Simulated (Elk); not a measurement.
The system is MgS (Niningerite).

```xyz
2
Lattice="0.0000 2.6016 2.6016 2.6016 0.0000 2.6016 2.6016 2.6016 0.0000" Properties=species:S:1:pos:R:3 pbc="T T T"
S     2.6016    2.6016    2.6016
Mg    0.0000    0.0000    0.0000
```

Base run:

```yaml
Program: Elk 11.2.3 (patched build)
Functional: TB-mBJ
Potentials_or_basis: APW+lo
rgkmax: 8
k_mesh: 9 × 9 × 9
Occupations: fermi-dirac, width 0.05 eV
Spin: no spin polarisation
```

Its results: band gap on the k mesh 4.13 eV, indirect (least direct gap 5.22 eV).

**Question.** The run is repeated on the same cell with these changes: functional from TB-mBJ to PBE. What comes out?

**Answer.** Band gap on the k mesh 2.92 eV, indirect (least direct gap 3.72 eV).

Caveats: the mesh misses the band edges, which the band path finds closer together; this is a model potential without an energy functional, so only levels have meaning (some runs).

Not every run made on this cell is shown here.

Wall-clock times with 2 atoms in the input: PBE band structure, 8.6 s; TB-mBJ band structure, 32 s. They ran on 4 threads of Intel Xeon Platinum 8259CL (Skylake/Cascade Lake). The times give a sense of scale, and aren't a controlled comparison. The hosts were shared, so the times are rough.
